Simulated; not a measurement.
Crystal: ZrPbO3.

```xyz
5
Lattice="4.2089 0.0000 0.0000 0.0000 4.2089 0.0000 0.0000 0.0000 4.2089" Properties=species:S:1:pos:R:3 pbc="T T T"
Pb    2.1045    2.1045    2.1045
Zr    0.0000    0.0000    0.0000
O     0.0000    2.1045    0.0000
O     0.0000    0.0000    2.1045
O     2.1045    0.0000    0.0000
```

The cell is a database's computed one.

| Item | Value |
| --- | --- |
| Program | unnamed code |
| Task | relaxation of cell and atoms |
| Functional | PBE |
| Dispersion | D3(BJ) |
| Potentials or basis | built-in PAW |
| Cutoff | 420 eV (not typed: the program's choice for these potentials) |
| k mesh | 6 × 6 × 6 |
| Occupations | fermi-dirac, width 0.05 eV |
| Spin | no spin polarisation |

At the start: volume 14.91 Å³/atom.

Task: How do energy, volume and symmetry change on relaxing?

Result: It ends after 7 steps and the volume is 14.43 Å³/atom (-3.3 %); space group Pm-3m (No. 221, to 0.05 Å).

Step by step:
```csv
step,energy change (eV),largest force (eV/Å),volume (Å³)
1,0.0000,0.0000,74.56
2,-0.0393,0.0000,71.06
3,-0.0450,0.0000,72.26
4,-0.0452,0.0000,72.20
5,-0.0390,0.0000,72.20
6,-0.0393,0.0000,72.14
7,-0.0389,0.0000,72.14
```

Final structure:
```
Pb Zr O
1.0
     4.16279    0.00000    0.00000
     0.00000    4.16279    0.00000
     0.00000    0.00000    4.16279
Pb Zr O
1 1 3
Direct
  0.50000 0.50000 0.50000
  0.00000 0.00000 0.00000
  0.00000 0.50000 0.00000
  0.00000 0.00000 0.50000
  0.50000 0.00000 0.00000
```

Caveat: the plane-wave basis is chosen anew once the cell has moved, so the energies of steps on either side of that aren't comparable; the pressure holds a Pulay correction of +0.5 GPa for the finite cutoff.

Run time: a run of the PBE+D3(BJ) cell relaxation behind this (5 atoms in its input) took 15 s of wall time on one thread of Intel Xeon at 2.3 GHz, with a peak memory of 0.41 GiB. Launch command: `dft run input.yaml --threads 1 --pin off --max-ram 3584MiB --backend cpu --events-out ev --progress --plain --runs-dir out`. The host was shared, so the time is rough. The program was a development build.
